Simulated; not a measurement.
Geometry optimisation: input, command and trajectory.

```yaml
crystal:
  lattice:
    - [0.0, 3.939077199, 3.939077199]
    - [3.939077199, 0.0, 3.939077199]
    - [3.939077199, 3.939077199, 0.0]
  atoms:
    - { symbol: K, position: [0.75, 0.75, 0.75] }
    - { symbol: K, position: [0.25, 0.25, 0.25] }
    - { symbol: S, position: [0.0, 0.0, 0.0] }
basis:
  ecutwfc: 420
kpoints:
  mp_grid: { grid: [6, 6, 6] }
hamiltonian:
  xc: pbe
scf:
  occupations: { method: gaussian, width: 0.02 }
output:
  forces: true
  stress: true
  eigenvalues: true
relax:
  adjacent_minimum: "off"
  f_tol: 0.01
  max_steps: 60
  cell: { stress_tol: 0.1 }
```

```bash
dft run input.yaml --threads 1 --pin off --max-ram 1331MiB --backend cpu --events-out ev --progress --plain --runs-dir out
```

All numbers below come from DFT PBE, scalar-relativistic, plane waves, PAW.

Of 6 frames 5 are shown, positions in Å and forces in eV/Å; the SCF threshold varies from step to step. Steps run on the plane waves of an earlier cell, with a Pulay correction in the pressure. The basis is chosen afresh for the last frame, the zero of the energies, and at times for earlier ones too; energy and pressure step there, also at an unchanged geometry.

```xyz
3
Lattice="0.0000 3.9391 3.9391 3.9391 0.0000 3.9391 3.9391 3.9391 0.0000" Properties=species:S:1:pos:R:3:forces:R:3 pbc="T T T" step=1 free_energy_over_end_meV_per_atom=45.89 pressure_GPa=-2.08
K     5.9086    5.9086    5.9086    0.0000    0.0000    0.0000
K     1.9695    1.9695    1.9695    0.0000    0.0000    0.0000
S     0.0000    0.0000    0.0000    0.0000    0.0000    0.0000
3
Lattice="0.0000 3.8547 3.8547 3.8547 0.0000 3.8547 3.8547 3.8547 0.0000" Properties=species:S:1:pos:R:3:forces:R:3 pbc="T T T" step=2 free_energy_over_end_meV_per_atom=17.36 pressure_GPa=-1.44
K     5.7820    5.7820    5.7820    0.0000    0.0000    0.0000
K     1.9273    1.9273    1.9273    0.0000    0.0000    0.0000
S     0.0000    0.0000    0.0000    0.0000    0.0000    0.0000
3
Lattice="0.0000 3.6893 3.6893 3.6893 0.0000 3.6893 3.6893 3.6893 0.0000" Properties=species:S:1:pos:R:3:forces:R:3 pbc="T T T" step=3 free_energy_over_end_meV_per_atom=2.29 pressure_GPa=0.67
K     5.5340    5.5340    5.5340    0.0000    0.0000    0.0000
K     1.8447    1.8447    1.8447    0.0000    0.0000    0.0000
S     0.0000    0.0000    0.0000    0.0000    0.0000    0.0000
3
Lattice="0.0000 3.7387 3.7387 3.7387 0.0000 3.7387 3.7387 3.7387 0.0000" Properties=species:S:1:pos:R:3:forces:R:3 pbc="T T T" step=4 free_energy_over_end_meV_per_atom=0.02 pressure_GPa=-0.11
K     5.6081    5.6081    5.6081    0.0000    0.0000    0.0000
K     1.8694    1.8694    1.8694    0.0000    0.0000    0.0000
S     0.0000    0.0000    0.0000    0.0000    0.0000    0.0000
3
Lattice="0.0000 3.7318 3.7318 3.7318 0.0000 3.7318 3.7318 3.7318 0.0000" Properties=species:S:1:pos:R:3:forces:R:3 pbc="T T T" step=6 free_energy_over_end_meV_per_atom=0.00 pressure_GPa=-0.01
K     5.5977    5.5977    5.5977    0.0000    0.0000    0.0000
K     1.8659    1.8659    1.8659    0.0000    0.0000    0.0000
S     0.0000    0.0000    0.0000    0.0000    0.0000    0.0000
```

It took 22 s on 1 thread of Arm Neoverse N1 (shared host), peak memory 0.39 GiB.